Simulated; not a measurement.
**CuCl: a single-point run**

The task is a single-point run on CuCl. The structure is shown as the input types it.

Method: Kohn-Sham DFT, with the functional, basis and potentials that each input names.

**1. The structure to begin with**

It takes space group Fm-3m (No. 225, cubic). The conventional cell has a = 5.162 Å, b = 5.162 Å, c = 5.162 Å, α = 90.00°, β = 90.00°, γ = 90.00°. Cu (site symmetry m-3m) has 6 Cl at 2.58 Å as nearest neighbours. Cl (site symmetry m-3m) has 6 Cu at 2.58 Å as nearest neighbours.

Coordinates:

```xyz
2
Lattice="0.0000 2.5812 2.5812 2.5812 0.0000 2.5812 2.5812 2.5812 0.0000" Properties=species:S:1:pos:R:3 pbc="T T T"
Cu    0.0000    0.0000    0.0000
Cl    2.5812    2.5812    2.5812
```

**2. Running it**

Contents of input.yaml:

```yaml
crystal:
  lattice:
    - [0.0, 2.5812055667, 2.5812055667]
    - [2.5812055667, 0.0, 2.5812055667]
    - [2.5812055667, 2.5812055667, 0.0]
  atoms:
    - { symbol: Cu, position: [0.0, 0.0, 0.0] }
    - { symbol: Cl, position: [0.5, 0.5, 0.5] }
kpoints:
  mp_grid: { grid: [9, 9, 9] }
scf:
  occupations: { method: fermi_dirac, width: 0.02 }
  max_iter: 80
hamiltonian:
  xc: r2scan
  pseudopotentials: { kind: all_electron, lapw: { basis_error: 0.0005 } }
  hubbard: { sites: [{ species: Cu, l: d, u_eff: -5.0 }] }
output:
  forces: true
  stress: true
  eigenvalues: true
```

Command:

```console
> dft run input.yaml --threads 1 --pin off --max-ram 2048MiB --backend cpu --events-out ev --progress --plain --runs-dir out
```

Q: Will this input give a usable result? If not, why, and what should change?

The program finished normally. Convergence says nothing about whether the input makes sense.

In the input, hamiltonian.hubbard.sites is [{species: Cu, l: d, u_eff: -5.0}]. The Hubbard parameter is far from any physical value.

To check: delete hamiltonian.hubbard.sites.

Timing: of two timed runs behind this (inputs of 2 atoms), the shorter took 5 s of wall time and the longer 7.6 s, on one thread of Intel Xeon 6975P-C (Granite Rapids). The hosts were shared, and the program was a development build.
